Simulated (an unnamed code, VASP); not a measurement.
**Cross-check of GaP between VASP and the unnamed code**

Aim: how closely do two programs agree when they are given the same cell, functional and k mesh? The cell comes out of the VASP series on this material, whose earlier steps may have relaxed, scaled or displaced it; both programs get it as it stands.

Main program and level: unnamed code; plane waves, with VASP 6.6.1 beside it; band structure at LDA, spin-orbit coupling, single point at LDA, spin-orbit coupling and band structure at LDA.

### 1. Starting point

Symmetry: F-43m, No. 216, cubic system. The conventional cell has a = 5.451 Å, b = 5.451 Å, c = 5.451 Å, α = 90.00°, β = 90.00°, γ = 90.00°. Nearest to Ga lie 4 P at 2.36 Å. Nearest to P lie 4 Ga at 2.36 Å. Farther neighbours are not listed.

### 2. VASP: band structure, LDA, spin-orbit coupling

Levels along a path test the potential and the projectors away from the mesh points.

Lines of VASP's logs that name or quote its potential files are left out.

The input, INCAR:

```
SYSTEM = GaP
PREC = Accurate
ENCUT = 400
EDIFF = 1E-06
NELM = 100
ISMEAR = 0
SIGMA = 0.02
LREAL = .FALSE.
ALGO = Normal
GGA = CA
LNONCOLLINEAR = .TRUE.
MAGMOM = 0 0 0 0 0 0
NBANDS = 30
GGA_COMPAT = .FALSE.
LASPH = .TRUE.
LSORBIT = .TRUE.
LORBIT = 11
LWAVE = .FALSE.
LCHARG = .FALSE.
KPAR = 4
ISIF = 2
```

The input, POSCAR:

```
GaP
1.0
    0.0000000000      2.7252500000      2.7252500000
    2.7252500000      0.0000000000      2.7252500000
    2.7252500000      2.7252500000      0.0000000000
Ga P
1 1
Direct
    0.0000000000      0.0000000000      0.0000000000
    0.7500000000      0.7500000000      0.7500000000
```

The input, KPOINTS:

```
Automatic mesh
0
Gamma
8 8 8
0 0 0
```

The input, KPOINTS_OPT:

```
Line mode
16
Line-mode
Reciprocal
  0.00000000   0.00000000   0.00000000 GAMMA
  0.50000000   0.00000000   0.50000000 X

  0.50000000   0.00000000   0.50000000 X
  0.50000000   0.25000000   0.75000000 W

  0.50000000   0.25000000   0.75000000 W
  0.37500000   0.37500000   0.75000000 K

  0.37500000   0.37500000   0.75000000 K
  0.00000000   0.00000000   0.00000000 GAMMA

  0.00000000   0.00000000   0.00000000 GAMMA
  0.50000000   0.50000000   0.50000000 L

  0.50000000   0.50000000   0.50000000 L
  0.62500000   0.25000000   0.62500000 U

  0.62500000   0.25000000   0.62500000 U
  0.50000000   0.25000000   0.75000000 W

  0.50000000   0.25000000   0.75000000 W
  0.50000000   0.50000000   0.50000000 L

  0.50000000   0.50000000   0.50000000 L
  0.37500000   0.37500000   0.75000000 K

  0.62500000   0.25000000   0.62500000 U
  0.50000000   0.00000000   0.50000000 X
```

The projector-augmented-wave data sets are Ga_d and P (LDA family, release 64).

Started as:

```sh
$ mpirun -np 4 vasp_ncl
```

Numbers of over 12 decimals in the logs are rounded to 6 here.

The program printed:

```text
[banner, memory and clock lines left out]
running    4 mpi-ranks, on    1 nodes
 distrk:  each k-point on    1 cores,    4 groups
 distr:  one band on    1 cores,    1 groups

 POSCAR found type information on POSCAR GaP
 POSCAR found :  2 types and       2 ions
 LDA part: xc-table for (Slater(with rela. corr.)+CA(PZ))
 , standard interpolation
 POSCAR, INCAR and KPOINTS ok, starting setup
 FFT: planning ... GRIDC
 FFT: planning ... GRID_SOFT
 FFT: planning ... GRID
 WAVECAR not read
 entering main loop
       N       E                     dE             d eps       ncg     rms          rms(c)
DAV:   1     0.115211905730E+03    0.11521E+03   -0.72584E+03  2876   0.151E+03
DAV:   2     0.439451468126E+01   -0.11082E+03   -0.10443E+03  2718   0.391E+02
DAV:   3    -0.102627597664E+02   -0.14657E+02   -0.14471E+02  3076   0.106E+02
DAV:   4    -0.107527420545E+02   -0.48998E+00   -0.48902E+00  3120   0.210E+01
DAV:   5    -0.107643560912E+02   -0.11614E-01   -0.11611E-01  3170   0.305E+00    0.435E+00
DAV:   6    -0.104950255378E+02    0.26933E+00   -0.31459E-01  3824   0.108E+01    0.262E+00
DAV:   7    -0.104506589591E+02    0.44367E-01   -0.13416E-01  3126   0.257E+00    0.108E+00
DAV:   8    -0.104462624997E+02    0.43965E-02   -0.20482E-02  3366   0.221E+00    0.246E-01
DAV:   9    -0.104459800422E+02    0.28246E-03   -0.22973E-03  3826   0.938E-01    0.122E-01
DAV:  10    -0.104460087544E+02   -0.28712E-04   -0.27761E-04  4030   0.197E-01    0.306E-02
DAV:  11    -0.104460063068E+02    0.24477E-05   -0.56180E-05  3558   0.123E-01    0.124E-02
DAV:  12    -0.104460097142E+02   -0.34074E-05   -0.74330E-06  2892   0.280E-02    0.832E-03
DAV:  13    -0.104460095872E+02    0.12698E-06   -0.45499E-07  1866   0.858E-03
   1 F= -.10446010E+02 E0= -.10446010E+02  d E =-.247504E-17  mag=    -0.0000     0.0000    -0.0000
 Start KPOINTS_OPT (optional k-point list driver)
k-point batch [1-43\160]
       N       E                     dE             ncg
DAV:   1     0.800161098850E+03   -0.18834E+05     2900
DAV:   2    -0.396460810249E+04   -0.47648E+04     2694
DAV:   3    -0.459612968916E+04   -0.63152E+03     3132
DAV:   4    -0.461608114167E+04   -0.19951E+02     3236
DAV:   5    -0.461650929868E+04   -0.42816E+00     3186
DAV:   6    -0.461653117717E+04   -0.21878E-01     3892
DAV:   7    -0.461653138563E+04   -0.20846E-03     3230
DAV:   8    -0.461653138815E+04   -0.25223E-05     2846
DAV:   9    -0.461653138849E+04   -0.33620E-06     2080
[...]
k-point batch [130-160\160]
       N       E                     dE             ncg
DAV:   1     0.652907975621E+04   -0.16654E+05     2094
DAV:   2     0.308483062742E+04   -0.34442E+04     1992
DAV:   3     0.264164696621E+04   -0.44318E+03     2216
DAV:   4     0.262797867359E+04   -0.13668E+02     2280
DAV:   5     0.262766921790E+04   -0.30946E+00     2290
DAV:   6     0.262765124331E+04   -0.17975E-01     2804
DAV:   7     0.262765108754E+04   -0.15577E-03     2356
DAV:   8     0.262765108552E+04   -0.20248E-05     1990
DAV:   9     0.262765108526E+04   -0.26143E-06     1536
```

From OUTCAR (step 2):

```text
ion  position               nearest neighbor table
   1  0.000  0.000  0.000-   2 2.36   2 2.36   2 2.36   2 2.36
   2  0.750  0.750  0.750-   1 2.36   1 2.36   1 2.36   1 2.36

  LATTYP: Found a face centered cubic cell.
 ALAT       =     5.4505000000

 Subroutine GETGRP returns: Found 24 space group operations
 (whereof 24 operations were pure point group operations)

The static configuration has the point symmetry T_d .

 Found     43 irreducible k-points:

   k-points           NKPTS =     43   k-points in BZ     NKDIM =     43   number of bands    NBANDS=     30

   dimension x,y,z NGX =    28 NGY =   28 NGZ =   28
   dimension x,y,z NGXF=    56 NGYF=   56 NGZF=   56

   ENCUT  =  400.0 eV  29.40 Ry    5.42 a.u.   6.29  6.29  6.29*2*pi/ulx,y,z

   NELECT =      18.0000    total number of electrons

 k-points in reciprocal lattice and weights: Automatic mesh
   0.00000000  0.00000000  0.00000000       0.002
   0.12500000  0.00000000  0.00000000       0.008
  -0.12500000  0.00000000  0.00000000       0.008
   0.25000000  0.00000000  0.00000000       0.008
  -0.25000000  0.00000000  0.00000000       0.008
   0.37500000  0.00000000  0.00000000       0.008
  -0.37500000  0.00000000  0.00000000       0.008
   0.50000000  0.00000000  0.00000000       0.008
   0.12500000  0.12500000  0.00000000       0.012
[...]
-0.37500000  0.50000000  0.12500000       0.023
  -0.25000000  0.50000000  0.25000000       0.012

 average (electrostatic) potential at core
       1 -66.5581       2 -84.6296

 E-fermi :   4.6437

 k-point     1 :       0.0000    0.0000    0.0000
  band No.  band energies     occupation
    ...
     14       4.4453      1.00000
     15       4.5333      1.00000
     16       4.5333      1.00000
     17       4.5333      1.00000
     18       4.5333      1.00000
     19       6.1414      0.00000
     20       6.1414      0.00000
     21       8.1798      0.00000
     22       8.1798      0.00000
     23       8.3542      0.00000
    ...

 k-point     2 :       0.1250    0.0000    0.0000
  band No.  band energies     occupation
    ...
     14       2.8322      1.00000
     15       4.2392      1.00000
     16       4.2392      1.00000
     17       4.2994      1.00000
     18       4.3029      1.00000
     19       6.8021      0.00000
     20       6.8021      0.00000
     21       8.5816      0.00000
     22       8.5816      0.00000
     23       8.7050      0.00000
    ...

 k-point     3 :      -0.1250    0.0000    0.0000
  band No.  band energies     occupation
    ...
     14       2.8322      1.00000
     15       4.2392      1.00000
     16       4.2392      1.00000
     17       4.2994      1.00000
     18       4.3029      1.00000
     19       6.8021      0.00000
     20       6.8021      0.00000
     21       8.5816      0.00000
     22       8.5816      0.00000
     23       8.7050      0.00000
    ...

  Total       -0.7430656     -0.7430656     -0.7430656      0.0000000      0.0000000      0.0000000
  in kB      -29.4095734    -29.4095734    -29.4095734      0.0000000      0.0000000      0.0000000
  external PRESSURE =     -29.4095734 kB  Pullay stress =       0.0000000 kB

  energy-cutoff  :      400.00
  volume of cell :       40.48
      direct lattice vectors                 reciprocal lattice vectors
     0.000000000  2.725250000  2.725250000    -0.183469406  0.183469406  0.183469406
     2.725250000  0.000000000  2.725250000     0.183469406 -0.183469406  0.183469406
     2.725250000  2.725250000  0.000000000     0.183469406  0.183469406 -0.183469406

 POSITION                                       TOTAL-FORCE (eV/Angst)
 -----------------------------------------------------------------------------------
      0.00000      0.00000      0.00000        -0.000000     -0.000000     -0.000000
      4.08788      4.08788      4.08788         0.000000      0.000000      0.000000
 -----------------------------------------------------------------------------------
    total drift:                               -0.000000     -0.000000     -0.000000

  FREE ENERGIE OF THE ION-ELECTRON SYSTEM (eV)
  ---------------------------------------------------
  free  energy   TOTEN  =       -10.4460095872 eV

  energy  without entropy=      -10.4460095872  energy(sigma->0) =      -10.44600959

 Spin-Orbit-Coupling matrix elements
 Ion:    1  E_soc:     -0.0122464
 Ion:    2  E_soc:     -0.0009506

 total charge
# of ion       s       p       d       tot
------------------------------------------
    1        0.875   0.860  10.010  11.745
    2        1.025   1.513   0.000   2.538
--------------------------------------------------
tot          1.900   2.372  10.010  14.282

 magnetization (x)
# of ion       s       p       d       tot
------------------------------------------
    1       -0.000   0.000   0.000   0.000
    2       -0.000  -0.000   0.000  -0.000
--------------------------------------------------
tot         -0.000   0.000   0.000  -0.000

 magnetization (y)
# of ion       s       p       d       tot
------------------------------------------
    1        0.000   0.000   0.000   0.000
    2        0.000   0.000   0.000   0.000
--------------------------------------------------
tot          0.000   0.000   0.000   0.000

 magnetization (z)
# of ion       s       p       d       tot
------------------------------------------
    1        0.000   0.000   0.000   0.000
    2       -0.000  -0.000   0.000  -0.000
--------------------------------------------------
tot         -0.000  -0.000   0.000  -0.000

[... 3 further parts left out ...]
```

The run ends at a pressure of -2.94 GPa.

### 3. The unnamed code: band structure, LDA, spin-orbit coupling

The unnamed code runs on its fully relativistic PAW (standard-fr) files.

The same cell, functional (in two slightly different forms), mesh and smearing now go to the unnamed code, which takes its cutoff from its data sets.

The input, input.yaml:

```yaml
crystal:
  lattice:
    - [0.0, 2.72525, 2.72525]
    - [2.72525, 0.0, 2.72525]
    - [2.72525, 2.72525, 0.0]
  atoms:
    - { symbol: Ga, position: [0.0, 0.0, 0.0] }
    - { symbol: P, position: [0.75, 0.75, 0.75] }
hamiltonian:
  xc: lda
  pseudopotentials: { kind: paw_fr }
magnetization:
  noncollinear: true
  spin_orbit: true
kpoints:
  mp_grid: { grid: [8, 8, 8] }
  band_path:
    path:
      - [0.0, 0.0, 0.0]
      - [0.16667, 0.0, 0.16667]
      - [0.33333, 0.0, 0.33333]
      - [0.43333, 0.0, 0.43333]
      - [0.5, 0.0, 0.5]
      - [0.5, 0.08333, 0.58333]
      - [0.5, 0.18333, 0.68333]
      - [0.5, 0.25, 0.75]
      - [0.45, 0.3, 0.75]
      - [0.40833, 0.34167, 0.75]
      - [0.35, 0.35, 0.7]
      - [0.225, 0.225, 0.45]
      - [0.075, 0.075, 0.15]
      - [0.03333, 0.03333, 0.03333]
      - [0.23333, 0.23333, 0.23333]
      - [0.4, 0.4, 0.4]
      - [0.51667, 0.46667, 0.51667]
      - [0.55833, 0.38333, 0.55833]
      - [0.60833, 0.28333, 0.60833]
      - [0.60833, 0.25, 0.64167]
      - [0.55833, 0.25, 0.69167]
      - [0.51667, 0.25, 0.73333]
      - [0.5, 0.3, 0.7]
      - [0.5, 0.38333, 0.61667]
      - [0.5, 0.48333, 0.51667]
      - [0.475, 0.475, 0.55]
      - [0.425, 0.425, 0.65]
      - [0.38333, 0.38333, 0.73333]
      - [0.59167, 0.18333, 0.59167]
      - [0.55, 0.1, 0.55]
      - [0.5, 0.0, 0.5]
    npoints: 1
scf:
  occupations: { method: gaussian, width: 0.02 }
  n_extra_bands: 14
output:
  forces: true
  stress: true
  eigenvalues: true
```

Started as:

```sh
$ dft run input.yaml --threads 2 --pin off --max-ram 4608MiB --backend cpu --events-out ev --progress --plain --runs-dir out
```

The program printed:

```text
scf.n_extra_bands = 14 over 18 filled bands (N_el = 18.0): the run solves 32 bands
Engine: dft, aarch64-unknown-linux-gnu
Pseudopotentials: kind: paw_fr
Pseudopotential: Ga, paw_fr, valence charge 13, recommended cutoff 420 eV (normal), Ga.paw#standard-fr
Pseudopotential: P, paw_fr, valence charge 5, recommended cutoff 420 eV (normal), P.paw#standard-fr
Functional definition: SPW92
  exchange = slater_x
  correlation = pw_c
non-collinear run that drives no moment, with spin-orbit: no starting moment large enough to seed its density (crystal.atoms[].spin), no starting occupations that ask for one, no magnetisation constraint and no magnetic field, so the semilocal B_xc is pinned to zero
Crystal: 2 atoms, lattice volume = 40.481 Å³
Basis set: ecut = 420 eV, 749 PW (Γ)
Bands: 32, of which v1, the nominal top of the filled ones, is band 18 counted from 1 (17 counted from 0)
Symmetry: 24 space group operations + 24 with time reversal
Magnetic group: BNS 216.75 (UNI 1577), of the structure as read, at distance tolerance 3.4e-5 Å
k-points: 29 of 512 (time reversal used)
Projection manifold: j_resolved (fully-relativistic pseudo-atomic orbitals)
Non-local potential: Ga, projectors of the file, l = 0: 2, l = 1: 4, l = 2: 6, l = 3: 2
Non-local potential: P, projectors of the file, l = 0: 2, l = 1: 4, l = 2: 4
PAW form: soft (Blöchl's): semilocal exchange-correlation on the pseudo side does not see the compensation charge
PAW frozen core: Ga, regenerated for the run's functional, and the local potential with it (the file was generated under x = pbe(κ = 0.804, μ = 0.219515), c = pbe(β = 0.066725))
PAW frozen core: P, regenerated for the run's functional, and the local potential with it (the file was generated under x = pbe(κ = 0.804, μ = 0.219515), c = pbe(β = 0.066725))
PAW one-centre angular grid: Ga, 590 points (default); XC on 64 Gauss nodes
PAW one-centre angular grid: P, 110 points (default); XC on 64 Gauss nodes
Initial density: superposition of atomic densities (chi_scale 0.1, normalization cell, long waves kept (reshape's long-wave potential 0.00 eV rms))
Initial wavefunctions: pseudopotential atomic-orbital guess
Functional: x = slater, c = lda
SCF iter   1: F=—  HF=-4434.034088 eV  |F-HF|=—  |Δ(HF+E_count)|=         —  Δρ=4.02e-2  dr2=6.23e-1  dr2_m=0.00e0 (ungated)  ethr=3.10e-3  |M|=0.00e0 ∫|m|=0.00e0 μB  |m|>n=0.0e0 m-floor=0.0e0 τ_xc=0.0e0  β_m=0.30  ⟨swp⟩=9.1  Hψ=6338  notcnv=0  defer=31
preconditioner: auto → none  [insulator: Δε(μ)=1.771 eV  Ē_g=17.875 eV  σ=0.020 eV  W_gap=1.00  n_scr=14 (ndim 8)  ℏωp=24.8 eV  f_vac=0.000  D(μ)=0.00/eV (n_scr^D=0)  ε∞_Penn≈2.9]
SCF iter   2: F=—  HF=-4433.887554 eV  |F-HF|=—  |Δ(HF+E_count)|=   1.47e-1  Δρ=2.54e-2  dr2=1.96e-1  dr2_m=0.00e0 (ungated)  ethr=3.10e-3  |M|=0.00e0 ∫|m|=0.00e0 μB  |m|>n=0.0e0 m-floor=0.0e0 τ_xc=0.0e0  β_m=0.47  ⟨swp⟩=2.0  Hψ=1344  notcnv=0  defer=214
SCF iter   3: F=—  HF=-4433.832360 eV  |F-HF|=—  |Δ(HF+E_count)|=   5.52e-2  Δρ=6.13e-3  dr2=8.22e-3  dr2_m=0.00e0 (ungated)  ethr=1.09e-3  |M|=0.00e0 ∫|m|=0.00e0 μB  |m|>n=0.0e0 m-floor=0.0e0 τ_xc=0.0e0  β_m=0.53  ⟨swp⟩=2.3  Hψ=1035  notcnv=0  defer=222
SCF iter   4: F=—  HF=-4433.830862 eV  |F-HF|=—  |Δ(HF+E_count)|=   1.50e-3  Δρ=1.47e-3  dr2=2.71e-4  dr2_m=0.00e0 (ungated)  ethr=4.57e-5  |M|=0.00e0 ∫|m|=0.00e0 μB  |m|>n=0.0e0 m-floor=0.0e0 τ_xc=0.0e0  β_m=0.55  ⟨swp⟩=3.6  Hψ=1514  notcnv=0  defer=222
SCF iter   5: F=—  HF=-4433.830799 eV  |F-HF|=—  |Δ(HF+E_count)|=   6.25e-5  Δρ=3.08e-4  dr2=2.38e-5  dr2_m=0.00e0 (ungated)  ethr=1.51e-6  |M|=0.00e0 ∫|m|=0.00e0 μB  |m|>n=0.0e0 m-floor=0.0e0 τ_xc=0.0e0  β_m=0.58  ⟨swp⟩=2.0  Hψ=1111  notcnv=0  defer=222
SCF iter   6: F=—  HF=-4433.830789 eV  |F-HF|=—  |Δ(HF+E_count)|=   1.05e-5  Δρ=6.51e-5  dr2=5.76e-7  dr2_m=0.00e0 (ungated)  ethr=1.32e-7  |M|=0.00e0 ∫|m|=0.00e0 μB  |m|>n=0.0e0 m-floor=0.0e0 τ_xc=0.0e0  β_m=0.72  ⟨swp⟩=2.0  Hψ=1392  notcnv=0  defer=222
SCF iter   7: F=-4433.830789 eV  HF=-4433.830789 eV  |F-HF|=2.65e-8  |Δ(HF+E_count)|=   9.73e-8  Δρ=7.68e-6  dr2=2.12e-8  dr2_m=0.00e0 (ungated)  ethr=5.56e-10  |M|=0.00e0 ∫|m|=0.00e0 μB  |m|>n=0.0e0 m-floor=0.0e0 τ_xc=0.0e0  ⟨swp⟩=11.7  Hψ=5128  notcnv=0
SCF 1 converged in 7 iterations: F = -4433.830789 eV  dr2 = 2.12e-8
  greatest PAW one-centre occupation: 0.994 electrons in one spin orbital (limit 2), on the Ga atom at site 0 (counted from 0), in its partial waves of l = 2
NSCF: frozen V_eff on 31 k-points
SCF converged after 7 iterations
Magnetization: |M| = 0.0000 μB,  M = (+0.0000, +0.0000, +0.0000) μB
Absolute magnetization: 0.0000 μB (∫|m|)
  site 0: m = (+0.0000, +0.0000, +0.0000) μB, |m| = 0.0000 μB  (R = 0.97 Å)
  site 1: m = (+0.0000, +0.0000, +0.0000) μB, |m| = 0.0000 μB  (R = 0.97 Å)
Free energy (F): -4433.830789 eV
Harris-Foulkes:  -4433.830789 eV  (|F-HF|=2.65e-8)
Internal energy: -4433.830789 eV  (E = F + TS)
E sigma→0 (E₀):  -4433.830789 eV
Fermi energy:    7.600644 eV
--- Per-component energies (eV) ---
  E_band       = -64.439500
  E_kinetic    = 186.654445
  E_local      = -2205.870178  (includes V_loc(G=0)·N_el)
  E_nonlocal   = 462.125953
  E_hartree    = 1017.376865
  E_xc         = -130.101792
  E_vxc        = -119.635437  (∫ρ·V_xc dr)
  E_paw        = -2453.222378  (= ΣΔE_a)
  E_vpaw       = -422.472189  (= ΣTr[D̂ρ^β])
  E_aug_tail   = -0.000117  (compensation charges beyond the density's cutoff)
  E_ewald      = -1312.644944
  E_core_change = 1.851356  (= ΣΔE_core)
  E_smearing   = -0.000000  (= −TS)
  E_closure    = -0.000000  (closes the sum)
  Σ components = -4433.830789   (vs F -4433.830789, Δ=0.00e0)
--- Forces (eV/Å), atoms counted from 1 ---
  atom   1  Ga    -0.00000000     0.00000000     0.00000000
  atom   2  P      0.00000000    -0.00000000     0.00000000
  max |Σ_I F_I| component: 3.70e-17 eV/Å
--- Stress (GPa, compression-positive) ---
       -2.764355       0.000000       0.000000
        0.000000      -2.764355       0.000000
       -0.000000       0.000000      -2.764355
  P = ⅓ Tr σ = -2.7644 GPa (-27.644 kbar)
--- Band table (eV; the first three rows and the last of 29) ---
  k-point 0: bands = [... 14 lower, 6.8701, 6.8701, 6.8701, 6.8701, 8.4503, 8.4503, 10.5107, 10.5107, ... 10 higher]
  k-point 1: bands = [... 14 lower, 6.5749, 6.5749, 6.6359, 6.6395, 9.1197, 9.1197, 10.9114, 10.9114, ... 10 higher]
  k-point 2: bands = [... 14 lower, 6.1340, 6.1340, 6.2004, 6.2047, 8.8282, 8.8282, 11.4379, 11.4379, ... 10 higher]
  k-point 28: bands = [... 14 lower, 3.2085, 3.2277, 3.3418, 3.3931, 11.4269, 11.4310, 11.5886, 11.6179, ... 10 higher]
```

It took 7.9 s on 2 threads of Arm Neoverse V1, shared host; peak memory 0.43 GiB; 15 s of CPU time.

Reading the cycles: dr2 is the Hartree energy of the density residual (eV), the measure of convergence; HF is the Harris–Foulkes estimate of the energy, which meets the free energy F at convergence.

(Part 1 of 2 ends here.)

[Lines on the potential files, build, host, timing and source positions are cut from VASP's logs without a mark.]

[Logs are printed without paths, hosts, clocks, repeated set-up lines and the standing remarks that a program may print on its own settings, such as how far it seeks lower states.]

[Hosts, paths, dates, database ids (printed as entryN), source tags and the programs' standing remarks are cut or masked in the printed files.]
